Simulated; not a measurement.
Runs of the program on Cl. The structure is orthorhombic, space group Cmce (No. 64). Conventional cell: a = 6.290 Å, b = 4.500 Å, c = 8.210 Å, α = 90.00°, β = 90.00°, γ = 90.00°. Around Cl (site symmetry m) lie 1 Cl at 2.02 Å.

| level | cutoff (eV) | gap on the mesh (eV) | pressure (GPa) | largest force (eV/Å) |
| --- | --- | --- | --- | --- |
| LDA | 283 | 2.34 | (b) | 0.19 |
| PBEsol | 282 | 2.44 | (a) | 0.17 |
| PBE | 282 | 2.50 | 0.7 | 0.10 |
| r2SCAN | 282 | 2.88 | -0.7 | 0.20 |

Alike in all rows: task band structure; potentials or basis all-electron LAPW, scalar-relativistic; no spin polarisation; cell as given; k mesh 7 × 7 × 4; smearing fermi-dirac 0.05 eV; basis error allowed 0.002 eV/atom.

Task: Estimate the missing entries.

Result: (a) -0.9; (b) -2.4.

Time and hardware: 4 timed runs behind this (inputs of 4 atoms) took 23 to 28 s of wall time each, on 2 threads of Arm Neoverse V2. The hosts were shared, and the program was a development build.
